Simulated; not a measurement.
**What is wrong with this input? (AlCu$_{3}$)**

The input below was meant for crystalline AlCu$_{3}$, with PBE, plane waves and PAW. Its settings were carried over from an input for a code that works in rydberg.

```yaml
crystal:
  lattice:
    - [4.1725144, 0.0, 0.0]
    - [0.0, 5.10701746, 0.0]
    - [0.0, 0.0, 4.51171531]
  atoms:
    - { symbol: Al, position: [0.0, 0.0, 0.66111] }
    - { symbol: Al, position: [0.5, 0.5, 0.33889] }
    - { symbol: Cu, position: [0.0, 0.5, 0.66267495] }
    - { symbol: Cu, position: [0.5, 0.0, 0.33732505] }
    - { symbol: Cu, position: [0.0, 0.25094031, 0.16006468] }
    - { symbol: Cu, position: [0.0, 0.74905969, 0.16006468] }
    - { symbol: Cu, position: [0.5, 0.24905969, 0.83993532] }
    - { symbol: Cu, position: [0.5, 0.75094031, 0.83993532] }
basis:
  ecutwfc: 60
kpoints:
  mp_grid: { grid: [8, 8, 8] }
hamiltonian:
  xc: pbe
scf:
  occupations: { method: gaussian, width: 0.1 }
  max_iter: 53
output:
  forces: true
  stress: true
  eigenvalues: true
```

Command:

```bash
dft run input.yaml --threads 2 --pin off --max-ram 5120MiB --backend cpu --events-out ev --progress --plain --runs-dir out
```

From the log (HF is the Harris–Foulkes energy, dr2 the density residual in eV):

```text
Warning: basis.ecutwfc = 60 eV is below the records' recommended 420 eV, and the density's cutoff is lower with it unless basis.ecutrho_ratio is high enough to keep the records' density cutoff: compare with a run at a higher cutoff
Pseudopotential: Al, paw, valence charge 3, recommended cutoff 420 eV (normal)
Pseudopotential: Cu, paw, valence charge 19, recommended cutoff 420 eV (normal)
Crystal: 8 atoms, lattice volume = 96.141 Å³
Basis set: ecut = 60 eV, 95 PW (Γ), exchange–correlation on 24×30×24 points (8 copies of the dense FFT grid, shifted against one another)
Bands: 72, of which v1, the nominal top of the filled ones, is band 60 counted from 1 (59 counted from 0)
Symmetry: 8 space group operations
Space group: Pmmn (ITA 59), of the structure as read, at distance tolerance 4.6e-5 Å
k-points: 125 of 512
Initial density: superposition of atomic densities, corrected by the library's trained network
SCF iter   1: HF=-37398.568170 eV  Δρ=3.65e0  dr2=8.11e3
SCF iter   2: HF=-30366.987913 eV  Δρ=4.53e-1  dr2=4.39e2
SCF iter   3: HF=-30205.264842 eV  Δρ=1.75e-1  dr2=6.41e1
SCF iter   4: HF=-30169.705931 eV  Δρ=7.65e-2  dr2=1.98e1
   ...
SCF iter   9: HF=-30161.809715 eV  Δρ=6.58e-5  dr2=4.98e-6
SCF iter  10: HF=-30161.809713 eV  Δρ=3.45e-5  dr2=1.28e-6
SCF iter  11: F=-30161.809713 eV  HF=-30161.809713 eV  Δρ=6.65e-6  dr2=5.20e-8
SCF 1 converged in 11 iterations: F = -30161.809713 eV  dr2 = 5.20e-8
SCF converged after 11 iterations
Free energy (F): -30161.809713 eV
E sigma→0 (E₀):  -30161.806713 eV
Entropy (-TS):   -0.006000 eV (-0.750 meV/atom)
Fermi energy:    37.893301 eV
--- Forces (eV/Å), atoms counted from 1 ---
  atom   1  Al    -0.00000000     0.00000000    -0.56686260
  atom   2  Al     0.00000000     0.00000000     0.56686260
  atom   3  Cu    -0.00000000     0.00000000     7.94757902
  atom   4  Cu     0.00000000     0.00000000    -7.94757902
  atom   5  Cu    -0.00000000     0.04236516    -7.77678524
  atom   6  Cu    -0.00000000    -0.04236516    -7.77678524
  atom   7  Cu     0.00000000    -0.04236516     7.77678524
  atom   8  Cu     0.00000000     0.04236516     7.77678524
--- Stress (GPa, compression-positive) ---
   -15964.861427       0.000000       0.000000
        0.000000  -16028.416174      -0.000000
        0.000000      -0.000000  -16008.301895
  P = ⅓ Tr σ = -16000.5265 GPa (-160005.265 kbar)
```

Problem. The run finished without an error. What is wrong all the same?

Solution. The fault is a cutoff meant in rydberg typed as eV. A bare number is read in eV; 1 Ry is 13.606 eV. The cure is a cutoff in eV, here the recommended one.

The change to the input (which also takes the iteration limit of the reference run):

```diff
 basis:
-  ecutwfc: 60
+  ecutwfc: 420
 scf:
-  max_iter: 53
```

The mended run converges, with a pressure of 5.79 GPa, a largest force of 0.060 eV/Å, no gap. The faulty run's energy lay 1333 eV per atom higher.

The mended run took 44 s on 2 threads of AMD EPYC (Zen 3), with other jobs on the host, peak memory 0.83 GiB.